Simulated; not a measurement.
PtS:

```
Pt S
1.0
     3.49446    0.00000    0.00000
     0.00000    3.49446    0.00000
     0.00000    0.00000    6.11629
Pt S
2 2
Cartesian
  0.0000 1.7472 0.0000
  1.7472 0.0000 3.0581
  0.0000 0.0000 1.5291
  0.0000 0.0000 4.5872
```

The cell comes from a database or a generator and needn't be the stable form of this composition.

Base run:

```yaml
Program: an electronic-structure code
Functional: PBEsol
Potentials_or_basis: all-electron PAW datasets made for the crystal
Cutoff: 320 eV
Density_cutoff: 1280 eV
k_mesh: 8 × 8 × 5
Occupations: fermi-dirac, width 0.05 eV
Spin: no spin polarisation
```

Its results: pressure -3.0 GPa.

Task: After a change of settings the same cell gave: pressure 13.4 GPa. Which change was it?
A. potentials or basis from all-electron PAW datasets made for the crystal to all-electron LAPW, scalar-relativistic; cutoff from 320 eV to 306 eV; density cutoff from 1280 eV to 1224 eV
B. functional from PBEsol to LDA; potentials or basis from all-electron PAW datasets made for the crystal to all-electron LAPW, scalar-relativistic; cutoff from 320 eV to 281 eV; density cutoff from 1280 eV to 1125 eV
C. potentials or basis from all-electron PAW datasets made for the crystal to all-electron LAPW, scalar-relativistic; cutoff from 320 eV to 281 eV; density cutoff from 1280 eV to 1124 eV; k mesh from 8 × 8 × 5 to 6 × 6 × 4
D. potentials or basis from all-electron PAW datasets made for the crystal to all-electron LAPW, non-relativistic; cutoff from 320 eV to 281 eV; density cutoff from 1280 eV to 1123 eV

Result: D.

Caveats: relativity is left out, which matters for the heavier elements (some runs).

Not every run made on this cell is shown here.

Timing: 11 timed runs behind this (inputs of 4 atoms) took 40 to 76 s of wall time each (median 68 s), on 2 threads of various Arm Neoverse and Intel Xeon processors. Among them: LDA band structure, 40 s; PBEsol single point, 54 s; PBEsol band structure (4 runs), 40 to 76 s each. Launch command: `dft run input.yaml --threads 2 --pin off --max-ram 8192MiB --backend cpu --events-out ev --progress --plain --runs-dir out`. This isn't a like-for-like benchmark. The hosts were shared, so the times are rough. The program was a development build.
